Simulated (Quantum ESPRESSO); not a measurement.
# TePt (R-3m) in Quantum ESPRESSO: further runs, part 2 of 2

Quantum ESPRESSO 7.5. Earlier steps stand in the parts before.

## 3. Band structure, r2SCAN

pw.in

```
&CONTROL
  calculation = 'scf'
  prefix = 'pwscf'
  outdir = './tmp'
  pseudo_dir = './pseudo'
  tprnfor = .true.
  tstress = .true.
  disk_io = 'low'
/
&SYSTEM
  ibrav = 0
  celldm(1) = 8
  nat = 4
  ntyp = 2
  ecutwfc = 70
  nbnd = 45
  input_dft = 'r2scan'
  occupations = 'smearing'
  smearing = 'fd'
  degauss = 0.00367493
  nosym = .true.
/
&ELECTRONS
  conv_thr = 1d-08
  electron_maxstep = 120
  mixing_beta = 0.5
/
ATOMIC_SPECIES
Pt   195.0840 Pt_ONCV_PBE-1.2.upf
Te   127.6000 Te_ONCV_PBE-1.2.upf
CELL_PARAMETERS alat
  0.4680771595442   0.2702444740694   1.5734411227369
 -0.4680771595442   0.2702444740694   1.5734411227369
  0.0000000000000  -0.5404889481388   1.5734411227369
ATOMIC_POSITIONS crystal
Pt     0.1296666667    0.1296666667    0.1296666667
Pt     0.8703333333    0.8703333333    0.8703333333
Te     0.4020000000    0.4020000000    0.4020000000
Te     0.5980000000    0.5980000000    0.5980000000
K_POINTS automatic
4 4 4 0 0 0
```

bands.in

```
&CONTROL
  calculation = 'bands'
  prefix = 'pwscf'
  outdir = './tmp'
  pseudo_dir = './pseudo'
  disk_io = 'low'
  verbosity = 'high'
/
&SYSTEM
  ibrav = 0
  celldm(1) = 8
  nat = 4
  ntyp = 2
  ecutwfc = 70
  nbnd = 45
  input_dft = 'r2scan'
  occupations = 'smearing'
  smearing = 'fd'
  degauss = 0.00367493
  nosym = .true.
/
&ELECTRONS
  conv_thr = 1d-08
  electron_maxstep = 120
  mixing_beta = 0.5
  diago_full_acc = .true.
  startingwfc = 'random'
/
ATOMIC_SPECIES
Pt   195.0840 Pt_ONCV_PBE-1.2.upf
Te   127.6000 Te_ONCV_PBE-1.2.upf
CELL_PARAMETERS alat
  0.4680771595442   0.2702444740694   1.5734411227369
 -0.4680771595442   0.2702444740694   1.5734411227369
  0.0000000000000  -0.5404889481388   1.5734411227369
ATOMIC_POSITIONS crystal
Pt     0.1296666667    0.1296666667    0.1296666667
Pt     0.8703333333    0.8703333333    0.8703333333
Te     0.4020000000    0.4020000000    0.4020000000
Te     0.5980000000    0.5980000000    0.5980000000
K_POINTS crystal
60
 0.0000000000  0.0000000000  0.0000000000 1
 0.0625000000  0.0000000000  0.0000000000 1
 0.1250000000  0.0000000000  0.0000000000 1
 0.1875000000  0.0000000000  0.0000000000 1
 0.2500000000  0.0000000000  0.0000000000 1
 0.3125000000  0.0000000000  0.0000000000 1
 0.3750000000  0.0000000000  0.0000000000 1
 0.4375000000  0.0000000000  0.0000000000 1
 0.5000000000  0.0000000000  0.0000000000 1
 0.5000000000  0.0372665819 -0.0372665819 1
 0.5000000000  0.0745331637 -0.0745331637 1
 0.5000000000  0.1117997456 -0.1117997456 1
 0.5000000000  0.1490663274 -0.1490663274 1
 0.5000000000  0.1863329093 -0.1863329093 1
 0.8136670907  0.5000000000  0.1863329093 1
 0.7788151918  0.5000000000  0.2211848082 1
 0.7439632928  0.5000000000  0.2560367072 1
 0.7091113938  0.5000000000  0.2908886062 1
 0.6742594948  0.5000000000  0.3257405052 1
 0.6394075959  0.5000000000  0.3605924041 1
 0.6045556969  0.5000000000  0.3954443031 1
 0.5697037979  0.5000000000  0.4302962021 1
 0.5348518990  0.5000000000  0.4651481010 1
 0.5000000000  0.5000000000  0.5000000000 1
 0.3750000000  0.3750000000  0.3750000000 1
 0.2500000000  0.2500000000  0.2500000000 1
 0.1250000000  0.1250000000  0.1250000000 1
 0.0000000000  0.0000000000  0.0000000000 1
 0.0311969504  0.0000000000 -0.0311969504 1
 0.0623939008  0.0000000000 -0.0623939008 1
 0.0935908513  0.0000000000 -0.0935908513 1
 0.1247878017  0.0000000000 -0.1247878017 1
 0.1559847521  0.0000000000 -0.1559847521 1
 0.1871817025  0.0000000000 -0.1871817025 1
 0.2183786530  0.0000000000 -0.2183786530 1
 0.2495756034  0.0000000000 -0.2495756034 1
 0.2807725538  0.0000000000 -0.2807725538 1
 0.3119695042  0.0000000000 -0.3119695042 1
 0.3431664546  0.0000000000 -0.3431664546 1
 0.6568335454  0.3431664546  0.0000000000 1
 0.6254668363  0.3745331637  0.0000000000 1
 0.5941001272  0.4058998728  0.0000000000 1
 0.5627334181  0.4372665819  0.0000000000 1
 0.5313667091  0.4686332909  0.0000000000 1
 0.5000000000  0.5000000000  0.0000000000 1
 0.6568335454  0.6568335454  0.1863329093 1
 0.6411501908  0.6411501908  0.2176996184 1
 0.6254668363  0.6254668363  0.2490663274 1
 0.6097834818  0.6097834818  0.2804330365 1
 0.5941001272  0.5941001272  0.3117997456 1
 0.5784167727  0.5784167727  0.3431664546 1
 0.5627334181  0.5627334181  0.3745331637 1
 0.5470500636  0.5470500636  0.4058998728 1
 0.5313667091  0.5313667091  0.4372665819 1
 0.5156833545  0.5156833545  0.4686332909 1
 0.5000000000  0.5000000000  0.5000000000 1
 0.5000000000  0.0000000000  0.0000000000 1
 0.6045556969  0.1143888182  0.1143888182 1
 0.7091113938  0.2287776364  0.2287776364 1
 0.8136670907  0.3431664546  0.3431664546 1
```

Potentials or basis: SG15 PBE 1.2.

The run is started by

```console
> OMP_NUM_THREADS=1 mpirun -n 2 pw.x -nk 2 -in pw.in > pw.out
> OMP_NUM_THREADS=1 mpirun -n 2 pw.x -nk 2 -in bands.in > bands.out
```

pw.out:

```text
This program is part of the open-source Quantum ESPRESSO suite
     for quantum simulation of materials; please cite
         "P. Giannozzi et al., J. Phys.:Condens. Matter 21 395502 (2009);
         "P. Giannozzi et al., J. Phys.:Condens. Matter 29 465901 (2017);
         "P. Giannozzi et al., J. Chem. Phys. 152 154105 (2020);
     in publications or presentations arising from this work. More details at

     IMPORTANT: XC functional enforced from input :
     Exchange-correlation= R2SCAN
                           (   0   0   0   0   0 497 498)
     Any further DFT definition will be discarded
     Please, verify this is what you really want

     K-points division:     npool     =       2
     Subspace diagonalization in iterative solution of the eigenvalue problem:
     a serial algorithm will be used

[... 541 lines left out ...]
   -21.9801 -21.9801 -21.9751 -21.9751 -21.9396 -21.9396 -21.9353 -21.9353
   -21.9270 -21.9228   1.5950   1.6995   9.3226   9.3307   9.3307   9.9060
     9.9060   9.9504  11.8617  11.8617  12.9292  12.9292  13.2158  13.3112
    16.2170  16.2170  17.0899  17.0899  18.5731  19.9175  20.4074  22.3556
    22.3556  24.0412  24.0412  25.0701  25.9510

     the Fermi energy is    15.0158 ev

!    total energy              =    -833.18479910 Ry
     estimated scf accuracy    <          5.4E-09 Ry
     smearing contrib. (-TS)   =      -0.00086695 Ry
     internal energy E=F+TS    =    -833.18393216 Ry

     The total energy is F=E-TS. E is the sum of the following terms:
     one-electron contribution =    -395.67352654 Ry
     hartree contribution      =     220.22242758 Ry
     xc contribution           =     -82.02451393 Ry
     ewald contribution        =    -575.70831926 Ry

     convergence has been achieved in  13 iterations

     Forces acting on atoms (cartesian axes, Ry/au):

     atom    1 type  1   force =     0.00000002   -0.00000003    0.01384139
     atom    2 type  1   force =    -0.00000010   -0.00000027   -0.01383456
     atom    3 type  2   force =    -0.00000002    0.00000009   -0.02011230
     atom    4 type  2   force =     0.00000010    0.00000020    0.02010547

     Total force =     0.034521     Total SCF correction =     0.000235

     Computing stress (Cartesian axis) and pressure

          total   stress  (Ry/bohr**3)                   (kbar)     P=       25.92
   0.00015527   0.00000000  -0.00000000           22.84        0.00       -0.00
   0.00000000   0.00015526   0.00000000            0.00       22.84        0.00
  -0.00000000   0.00000000   0.00021807           -0.00        0.00       32.08

=------------------------------------------------------------------------------=
   JOB DONE.
=------------------------------------------------------------------------------=
```

bands.out:

```text
This program is part of the open-source Quantum ESPRESSO suite
     for quantum simulation of materials; please cite
         "P. Giannozzi et al., J. Phys.:Condens. Matter 21 395502 (2009);
         "P. Giannozzi et al., J. Phys.:Condens. Matter 29 465901 (2017);
         "P. Giannozzi et al., J. Chem. Phys. 152 154105 (2020);
[... 852 lines left out ...]
    10.7853  10.8469  11.4523  11.9956  12.1360  12.3652  12.5694  13.1121
    13.3747  13.4329  14.1512  17.3882  18.0991  20.1207  20.6059  22.0884
    22.4853  22.9083  26.4220  27.1860  27.9820

=------------------------------------------------------------------------------=
   JOB DONE.
=------------------------------------------------------------------------------=
```

What came out:

| Quantity | Value |
| --- | --- |
| Free energy | -11336.0567 eV |
| Pressure | 2.6 GPa |
| Largest force | 0.517 eV/Å |
| Band gap on the k mesh | none (metal or under the smearing width) |

Forces in eV/Å, atoms in the order of the input:
```
Pt   0.000  0.000  0.356
Pt   0.000  0.000 -0.356
Te   0.000  0.000 -0.517
Te   0.000  0.000  0.517
```

Levels at the corners of the path, in eV from the Fermi level:
```csv
point,band 31,band 32,band 33,band 34,band 35,band 36,band 37,band 38
Γ,-1.85,0.64,0.64,0.76,1.31,2.95,2.95,5.08
L,-2.65,-2.10,-1.96,-1.13,0.29,1.49,2.24,4.09
B1,-2.50,-2.14,-1.35,-1.31,-0.43,1.23,3.69,3.71
B,-2.50,-2.14,-1.35,-1.31,-0.43,1.23,3.69,3.71
Z,-1.80,-1.70,1.20,1.20,2.07,2.07,3.56,4.90
Γ,-1.85,0.64,0.64,0.76,1.31,2.95,2.95,5.08
X,-2.46,-2.16,-1.61,-0.86,-0.77,1.29,3.38,4.33
Q,-2.46,-2.16,-1.61,-0.86,-0.77,1.29,3.38,4.33
F,-2.63,-1.91,-1.81,-1.34,-1.26,2.63,4.01,5.21
P1,-2.45,-1.90,-1.64,-1.58,-0.86,2.37,3.08,5.10
Z,-1.80,-1.70,1.20,1.20,2.07,2.07,3.56,4.90
L,-2.65,-2.10,-1.96,-1.13,0.29,1.49,2.24,4.09
P,-2.45,-1.90,-1.64,-1.58,-0.86,2.37,3.08,5.10
```

Caveat: the k mesh is coarse (spacing up to 0.46 Å⁻¹), so the values aren't converged; the potentials were made for another functional, which shifts forces and pressure; some levels on the path didn't converge; spin-orbit coupling is left out, which moves the levels of the heavy elements.
